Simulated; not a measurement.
**Lattice dynamics at Γ of WO3 (Pm-3m)**

Perturbation theory with PBEsol in a plane-wave code on the PBEsol cell, ground state and force constants on a 6×6×6 mesh. Spin-unpolarised throughout; all numbers are computed.

It is cubic, Pm-3m (No. 221); conventional cell a = 3.799 Å, 13.71 Å³ an atom. Around W lie 6 O at 1.90 Å; around O lie 2 W at 1.90 Å.

```
W O
1.0
     3.79935    0.00000    0.00000
     0.00000    3.79935    0.00000
     0.00000    0.00000    3.79935
W O
1 3
Direct
  0.00000 0.00000 0.00000
  0.00000 0.00000 0.50000
  0.00000 0.50000 0.00000
  0.50000 0.00000 0.00000
```

Optical modes without the longitudinal term (negative means imaginary):
```
ω (cm⁻¹)  degeneracy  IR intensity, summed over the level ((D/Å)²/amu)
    -304           3                                            351.69
     210           3                                              0.00
     569           3                                            151.52
```

One optical level at Γ is imaginary (304i cm⁻¹, printed negative): the cell isn't a minimum and would distort. The program warns that the force constants, and all that is formed from them, aren't settled on this k mesh. Of the real levels 1 is infrared active, the strongest at 569 cm⁻¹.

The electronic dielectric tensor ε∞ is 9.26 in all directions. Born charges, averaged over directions: W +13.26, O -4.42 e.

For comparison, on the r2SCAN cell the mean ε∞ is 7.84 with r2SCAN (ground state on 6×6×6; least gap 0.93 eV), 8.93 with PBE (ground state on 6×6×6; least gap 0.65 eV).

No spin-orbit coupling is included; it can move band edges with weight on the heavy atoms by tenths of an eV.

Cost: 8 timed runs behind this took 1.6 to 40 s of wall time each (median 6.2 s), on 2 threads of Arm Neoverse V1. Among them: PBE band structure (4 atoms), 1.6 s; r2SCAN single point (4 atoms), 2.6 s; PBE relaxation (4 atoms), 4.3 s; PBEsol relaxation (4 atoms), 4.4 s; r2SCAN relaxation (4 atoms), 7.9 s; PBEsol phonon run, 34 s. The times give a sense of scale, and aren't a controlled comparison. The hosts were shared with other jobs. The program was a development build.
